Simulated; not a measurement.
## How much do the gradients of Al2O3 depend on the method?

Cell: a Materials Project structure (computed, not necessarily an observed phase), atoms as given.

```yaml
crystal:
  lattice:
    - [5.54700, 0.00000, 0.00000]
    - [2.76498, 4.82055, 0.00000]
    - [1.41369, 1.19378, 9.05468]
  atoms:
    - { symbol: Al, position: [0.66872, 0.74632, 0.12290] }
    - { symbol: Al, position: [0.08264, 0.01175, 0.01472] }
    - { symbol: Al, position: [0.01362, 0.03828, 0.31016] }
    - { symbol: Al, position: [0.99735, 0.51994, 0.33032] }
    - { symbol: Al, position: [0.11726, 0.12722, 0.63086] }
    - { symbol: Al, position: [0.09951, 0.57219, 0.82355] }
    - { symbol: Al, position: [0.77848, 0.82331, 0.55735] }
    - { symbol: Al, position: [0.48798, 0.47982, 0.49527] }
    - { symbol: Al, position: [0.59438, 0.56869, 0.82530] }
    - { symbol: Al, position: [0.58893, 0.08833, 0.82114] }
    - { symbol: O, position: [0.31344, 0.90034, 0.17001] }
    - { symbol: O, position: [0.14165, 0.67282, 0.43130] }
    - { symbol: O, position: [0.88966, 0.85440, 0.18648] }
    - { symbol: O, position: [0.87975, 0.39365, 0.20109] }
    - { symbol: O, position: [0.14850, 0.17388, 0.43490] }
    - { symbol: O, position: [0.93404, 0.92822, 0.69074] }
    - { symbol: O, position: [0.93017, 0.47341, 0.69090] }
    - { symbol: O, position: [0.68598, 0.14959, 0.43707] }
    - { symbol: O, position: [0.67297, 0.66361, 0.44301] }
    - { symbol: O, position: [0.75279, 0.21452, 0.92436] }
    - { symbol: O, position: [0.44735, 0.44001, 0.69637] }
    - { symbol: O, position: [0.46737, 0.93361, 0.68952] }
    - { symbol: O, position: [0.73979, 0.72773, 0.92655] }
    - { symbol: O, position: [0.24453, 0.21890, 0.91541] }
    - { symbol: O, position: [0.25312, 0.70945, 0.92070] }
```

Sites (sets of like atoms) are named by element and the number of their first atom in this list.

First run. All values are calculated (DFT, PBE, plane waves and PAW, scalar-relativistic, 420 eV cutoff, Γ-centred 5×5×3 k-points, Fermi–Dirac smearing 0.02 eV), not measured.

```tsv
site	atom	V_zz (10²¹ V/m²)	η
Al4	4	2.96	0.10
Al5	5	-0.36	0.90
Al10	10	-1.27	0.37
O11	11	-6.17	0.73
O12	12	2.74	0.60
O13	13	-5.36	0.40
O14	14	-5.30	0.51
O15	15	-6.20	0.59
O17	17	3.65	0.35
O18	18	-5.84	0.68
O20	20	-5.77	0.67
O23	23	2.82	0.21
O24	24	-5.92	0.44
O25	25	-5.47	0.39
```

Second run. The same atoms and settings, except that the functional is r2SCAN and the cutoff is 500 eV.

**Question.** Given the first result, estimate the second.

**Answer.** 

| site | atom | V_zz | η | change of V_zz |
| --- | --- | --- | --- | --- |
| Al4 | 4 | 2.88 | 0.10 | -0.08 |
| Al5 | 5 | -0.37 | 0.78 | -0.01 |
| Al10 | 10 | -1.27 | 0.36 | 0.00 |
| O11 | 11 | -6.02 | 0.72 | +0.15 |
| O12 | 12 | 2.68 | 0.63 | -0.06 |
| O13 | 13 | -5.23 | 0.40 | +0.13 |
| O14 | 14 | -5.20 | 0.48 | +0.10 |
| O15 | 15 | -6.19 | 0.59 | +0.01 |
| O17 | 17 | 3.66 | 0.37 | +0.01 |
| O18 | 18 | -5.78 | 0.68 | +0.06 |
| O20 | 20 | -5.70 | 0.67 | +0.07 |
| O23 | 23 | 2.78 | 0.22 | -0.04 |
| O24 | 24 | -5.88 | 0.44 | +0.04 |
| O25 | 25 | -5.36 | 0.38 | +0.11 |

The largest change of V_zz is on O11, from -6.17 to -6.02. In per cent, |V_zz| changes by -3 to 0 on Al, -3 to 0 on O (all sites that start above 0.5). The table leaves out 11 of the 25 sites, with |V_zz| up to 5.21; their tensors move by 0.06 at most along any direction. The statements above cover all sites.

For the first run: At this cell the PBE pressure is 7 GPa, so with PBE the cell would grow if it were relaxed. The entry's cell may itself be off.
For the second run: With these PAW files V_zz is typically within 2 to 3 % of all-electron values, but misses above 10 % occur on Al.

Of two timed runs behind this (inputs of 25 atoms), the shorter took 2.3 min of wall time and the longer 4.3 min, on one thread of Arm Neoverse V2. Launch command: `dft run input.yaml --threads 1 --pin off --max-ram 2560MiB --backend cpu --events-out ev --progress --plain --runs-dir out`. The hosts were shared with other jobs. The program was a development build.
